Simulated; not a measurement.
**LuN: single point with PBE**

Crystal: LuN.

```
Lu N
1.0
     0.00000    2.38300    2.38300
     2.38300    0.00000    2.38300
     2.38300    2.38300    0.00000
Lu N
1 1
Direct
  0.00000 0.00000 0.00000
  0.50000 0.50000 0.50000
```

| Property | Result |
| --- | --- |
| Program | unnamed code |
| Task | single point |
| Functional | PBE |
| Potentials or basis | built-in PAW |
| Cutoff | 420 eV (not typed: the program's choice for these potentials) |
| k mesh | 10 × 10 × 10 |
| Occupations | gaussian, width 0.029 eV |
| Spin | no spin polarisation |

```json
{
 "Pressure": "-0.5 GPa"
}
```

Levels at points of the mesh, in eV from the Fermi level:
| k point | band 12 | band 13 | band 14 | band 15 | band 16 | band 17 | band 18 | band 19 |
| --- | --- | --- | --- | --- | --- | --- | --- | --- |
| (0.00, 0.00, 0.00) | -3.23 | 0.04 | 0.04 | 0.04 | 3.23 | 3.23 | 3.23 | 3.36 |
| (0.00, 0.00, -0.50) | -3.23 | -3.23 | -2.72 | -2.72 | 5.97 | 6.66 | 6.90 | 6.90 |
| (0.00, -0.50, -0.50) | -3.28 | -2.38 | -0.62 | -0.62 | -0.04 | 7.47 | 7.55 | 8.75 |

Run time: 1.1 s on 2 threads of Arm Neoverse V1 (shared host), peak memory 0.3 GiB.

Caveat: the pressure holds a Pulay correction of +0.4 GPa for the finite cutoff. Spin-orbit coupling is left out, which matters for the levels of Lu.
